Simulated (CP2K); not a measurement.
An input for CP2K 2026.2 (CaCd):

File cacd_dos.inp:

```
&GLOBAL
  PROJECT cacd_dos
  RUN_TYPE ENERGY_FORCE
  PRINT_LEVEL LOW
&END GLOBAL
&FORCE_EVAL
  METHOD QS
  STRESS_TENSOR ANALYTICAL
  &DFT
    BASIS_SET_FILE_NAME BASIS_MOLOPT
    POTENTIAL_FILE_NAME POTENTIAL_UZH
    &MGRID
      CUTOFF 675
      REL_CUTOFF 60
      NGRIDS 5
    &END MGRID
    &QS
      METHOD GPW
      EPS_DEFAULT 1.0E-9
    &END QS
    &KPOINTS
      SCHEME MONKHORST-PACK 6 6 5
      GAMMA_CENTERED T
      SYMMETRY T
      SYMMETRY_BACKEND SPGLIB
    &END KPOINTS
    &SCF
      SCF_GUESS SPARSE
      EPS_SCF 1.0E-6
      MAX_SCF 100
      ADDED_MOS 10
      CHOLESKY OFF
      EPS_EIGVAL 1.0E-7
      &DIAGONALIZATION ON
        ALGORITHM STANDARD
      &END DIAGONALIZATION
      &MIXING ON
        METHOD MULTISECANT_MIXING
        ALPHA 0.8
        BETA 1.5
        NBUFFER 6
      &END MIXING
      &SMEAR ON
        METHOD FERMI_DIRAC
        ELECTRONIC_TEMPERATURE [K] 300.557
      &END SMEAR
    &END SCF
    &XC
      &XC_FUNCTIONAL
        &MGGA_X_TM
        &END MGGA_X_TM
        &MGGA_C_TM
        &END MGGA_C_TM
      &END XC_FUNCTIONAL
      &VDW_POTENTIAL
        POTENTIAL_TYPE NON_LOCAL
        &NON_LOCAL
          TYPE RVV10
          PARAMETERS 6.3 0.0093
          KERNEL_FILE_NAME rVV10_kernel_table.dat
          CUTOFF 300
        &END NON_LOCAL
      &END VDW_POTENTIAL
      &XC_GRID
        XC_DERIV SPLINE2_SMOOTH
        XC_SMOOTH_RHO NN50
      &END XC_GRID
    &END XC
    &PRINT
      &KPOINTS ON
      &END KPOINTS
      &MULLIKEN ON
        &EACH
          QS_SCF 0
          GEO_OPT 0
          CELL_OPT 0
          MD 0
        &END EACH
        ADD_LAST NUMERIC
      &END MULLIKEN
      &MO ON
        ENERGIES T
        OCCUPATION_NUMBERS T
        &EACH
          QS_SCF 0
          GEO_OPT 0
          CELL_OPT 0
          MD 0
        &END EACH
        ADD_LAST NUMERIC
      &END MO
      &LOWDIN ON
        &EACH
          QS_SCF 0
          GEO_OPT 0
          CELL_OPT 0
          MD 0
        &END EACH
        ADD_LAST NUMERIC
      &END LOWDIN
      &HIRSHFELD ON
        SHAPE_FUNCTION DENSITY
        &EACH
          QS_SCF 0
          GEO_OPT 0
          CELL_OPT 0
          MD 0
        &END EACH
        ADD_LAST NUMERIC
      &END HIRSHFELD
      &DOS ON
        &CURVE
          ENERGY_UNIT EV
          ENERGY_ZERO ABSOLUTE
          &BROADEN
            TYPE GAUSSIAN
            WIDTH [eV] 0.2
          &END BROADEN
        &END CURVE
        DELTA_E 0.001837
      &END DOS
    &END PRINT
  &END DFT
  &SUBSYS
    &CELL
      CELL_FILE_NAME CaCd.xyz
      CELL_FILE_FORMAT EXTXYZ
      PERIODIC XYZ
    &END CELL
    &TOPOLOGY
      COORD_FILE_NAME CaCd.xyz
      COORD_FILE_FORMAT XYZ
      USE_ELEMENT_AS_KIND T
    &END TOPOLOGY
    &KIND Cd
      BASIS_SET DZVP-MOLOPT-SR-GTH-q12
      POTENTIAL GTH-SCAN-q12
    &END KIND
    &KIND Ca
      BASIS_SET DZVP-MOLOPT-SR-GTH-q10
      POTENTIAL GTH-SCAN-q10
    &END KIND
    &PRINT
      &ATOMIC_COORDINATES ON
      &END ATOMIC_COORDINATES
      &CELL ON
      &END CELL
    &END PRINT
  &END SUBSYS
  &PRINT
    &FORCES ON
    &END FORCES
    &STRESS_TENSOR ON
    &END STRESS_TENSOR
  &END PRINT
&END FORCE_EVAL
```

File CaCd.xyz:

```xyz
2
Lattice="3.7563641554 0.0000000000 0.0000000000 0.0796973429 3.8077488994 0.0000000000 -0.0183096176 -0.1866291515 3.8644347513" Properties=species:S:1:pos:R:3 pbc="T T T"
Cd     1.9088759404      1.8105598740      1.9322173756
Ca     0.0000000000      0.0000000000      0.0000000000
```

Potentials or basis: POTENTIAL_UZH Cd GTH-SCAN-q12, Ca GTH-SCAN-q10; DZVP-MOLOPT-SR-GTH basis.

Command:

```bash
$ OMP_NUM_THREADS=1 cp2k.psmp -i cacd_dos.inp -o cacd_dos.out
```

Task: What does the program do with it?

Result: The run stopped without a result. It printed:

cacd_dos.out:

```text

 CP2K| version string:                                       CP2K version 2026.2
 CP2K| Input file name                                              cacd_dos.inp

 GLOBAL| Force Environment number                                              1
 GLOBAL| Basis set file name                                        BASIS_MOLOPT
 GLOBAL| Potential file name                                       POTENTIAL_UZH
 GLOBAL| MM Potential file name                                     MM_POTENTIAL
 GLOBAL| Coordinate file name                                           CaCd.xyz
 GLOBAL| Method name                                                        CP2K
[... 143 lines left out ...]
 *******************************************************************************
 *   ___                                                                       *
 *  /   \                                                                      *
 * [ABORT]                                                                     *
 *  \___/     calculate_first_density_matrix: sparse_guess implemented for OT  *
 *    |                                    only                                *
 *  O/|                                                                        *
 * /| |                                                                        *
 * / \                                                  qs_initial_guess.F:786 *
 *******************************************************************************

 ===== Routine Calling Stack =====

            6 calculate_first_density_matrix
            5 scf_env_initial_rho_setup
            4 init_scf_run
            3 qs_energies
            2 qs_forces
            1 CP2K
```

Cost: the CP2K run behind this (2 atoms in its input) lasted 1.2 s of wall time on one thread of Intel Xeon 6975P-C (Granite Rapids). The host was shared, so the time is rough.
